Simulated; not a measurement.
## Choice of functional: AgO

```
CELL_PARAMETERS angstrom
0.00000 2.40800 2.40800
2.40800 0.00000 2.40800
2.40800 2.40800 0.00000
ATOMIC_POSITIONS crystal
Ag 0.00000 0.00000 0.00000
O 0.75000 0.75000 0.75000
```

Atom numbers follow the list: Ag1, O2.

The geometry is COD entry 7109246, unchecked; take it as a test cell.

One fixed cell is solved with several functionals by all-electron LAPW, scalar-relativistically. A positive pressure means that the functional wants a larger cell.

The runs use a Γ-centred 10×10×10 k mesh, Fermi–Dirac smearing of 0.02 eV, basis error target 0.5 meV/atom, no spin polarisation.

```tsv
setting	P (GPa)	lowest level at Γ above −25 eV, from the valence-band top or, without a gap, the Fermi level (eV)
PBE	18.04	-18.46
LDA	5.80	?
PBEsol	11.02	-18.40
r²SCAN	13.99	?
```

(1) Give the missing entry: row "r²SCAN", column "lowest level at Γ above −25 eV, from the valence-band top or, without a gap, the Fermi level (eV)".

(2) Give the missing entry: row "LDA", column "lowest level at Γ above −25 eV, from the valence-band top or, without a gap, the Fermi level (eV)".

## Answers

(1) -19.50.

(2) -18.20.

Time and hardware: 4 timed runs behind this (inputs of 2 atoms) took 16 to 25 s of wall time each, on one thread (processor not recorded). The program was a development build.
